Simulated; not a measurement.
KCrS2, one cell by several methods

```yaml
crystal:
  lattice:
    - [1.80900, 1.04443, 7.05333]
    - [-1.80900, 1.04443, 7.05333]
    - [0.00000, -2.08885, 7.05333]
  atoms:
    - { symbol: K, position: [0.50000, 0.50000, 0.50000] }
    - { symbol: Cr, position: [0.00000, 0.00000, 0.00000] }
    - { symbol: S, position: [0.27600, 0.27600, 0.27600] }
    - { symbol: S, position: [0.72400, 0.72400, 0.72400] }
```

Atom numbers follow the list: K1, Cr2, S3, S4.

The cell is COD entry 1538538, as deposited and not checked against the literature; nothing was relaxed. It is an old determination, and later ones may differ.

The magnetic state is the one reached from the start moments; no search over orders was made, so it needn't be the ground state.

Methods: DFT, PBE, PAW with the program's default frozen-core files, scalar-relativistic; DFT, PBE, all-electron PAW with datasets made for the crystal, scalar-relativistic; DFT, PBE, all-electron LAPW, scalar-relativistic.

For PAW: a Γ-centred 13×13×13 k mesh, Fermi–Dirac smearing of 0.05 eV, cutoff 420 eV, spin-polarised from start moments Cr2 3 μB. The crystal-made all-electron datasets (AE datasets) take a cutoff of 280 eV at this cell. LAPW targets a basis error of 0.5 meV/atom. The runs share mesh, smearing and spin set-up. Plane-wave (PAW) pressures include the program's estimate of the Pulay term.

Stress and pressure are positive in compression.

Levels count from the top of the valence band.

| quantity | PAW | AE datasets | LAPW |
| --- | --- | --- | --- |
| pressure (GPa) | 2.78 | 2.78 | 2.78 |
| stress xx (GPa) | 3.06 | 3.05 | 3.05 |
| stress zz (GPa) | 2.22 | 2.23 | 2.23 |
| force on S3, z (eV/Å) | -0.445 | -0.447 | -0.447 |
| band gap (eV) | 1.104 | 1.116 | 1.116 |
| moment of the cell (μB) | 3.000 | 3.000 | 3.000 |
| highest filled spin-up level at F (eV) | -0.698 | -0.700 | -0.700 |
| lowest empty spin-up level at F (eV) | 1.990 | 2.014 | 2.014 |
| highest filled spin-up level at H2 (eV) | -0.406 | -0.407 | -0.407 |
| lowest empty spin-up level at H2 (eV) | 1.687 | 1.710 | 1.710 |
| highest filled spin-up level at H0 (eV) | -0.406 | -0.407 | -0.407 |
| lowest empty spin-up level at H0 (eV) | 1.687 | 1.710 | 1.710 |

PAW's pressure differs from the LAPW value by about 0.01 GPa or less. Datasets made for the crystal and LAPW share parts of one code, so their agreement isn't an independent check.

Timing: 3 timed runs behind this (inputs of 4 atoms) needed 91 s to 6.5 min of wall time each, on one thread (processor not recorded). The program was a development build.
